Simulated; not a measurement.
# SnPt3 under changes of volume

One of the cells (16.000 Å³/atom); the others are scaled copies at fixed shape and fractional positions:

```xyz
4
Lattice="4.0000 0.0000 0.0000 0.0000 4.0000 0.0000 0.0000 0.0000 4.0000" Properties=species:S:1:pos:R:3 pbc="T T T"
Pt    2.0000    2.0000    0.0000
Pt    2.0000    0.0000    2.0000
Pt    0.0000    2.0000    2.0000
Sn    0.0000    0.0000    0.0000
```

```yaml
Program: an electronic-structure code
Functional: LDA
Potentials_or_basis: built-in PAW
Cutoff: "420 eV (not typed: the program's choice for these potentials)"
k_mesh: 7 × 7 × 7
Occupations: fermi-dirac, width 0.05 eV
Spin: no spin polarisation
```

```tsv
volume (Å³/atom)	energy over the lowest point (meV/atom)	pressure (GPa)
15.040	?	?
15.360	7.75	6.7
15.680	0.00	1.2
16.000	2.50	-3.6
16.320	14.06	-7.8
16.640	33.54	-11.6
16.960	59.97	-14.8
```

Q: What does the run at 15.040 Å³/atom give?

A: Energy over the lowest point 27.19 meV/atom; pressure 12.9 GPa.

Worked out: A Birch-Murnaghan fit of order 3 (a polynomial in V^(-2/3)) to the other rows has its minimum at 15.76 Å³/atom with B0 = V·E''(V) = 245 GPa and B' = 5.4. It gives 27.21 meV/atom at 15.040 Å³/atom, against the run's 27.19, and -dE/dV = 12.9 GPa, against 12.9.

Energies are extrapolated to zero smearing.

Caveats: the PAW data sets come from PBE, with cores solved anew for the run's functional, which leaves a small shift of forces and pressure.

Timing: 7 timed runs behind this (LDA single point; inputs of 4 atoms) needed 1.8 to 2.5 s of wall time each (median 1.9 s), on 2 threads of Arm Neoverse V1. Launch command: `dft run input.yaml --threads 2 --pin off --max-ram 5632MiB --backend cpu --events-out ev --progress --plain --runs-dir out`. The hosts were shared, so the times are rough. The program was a development build.
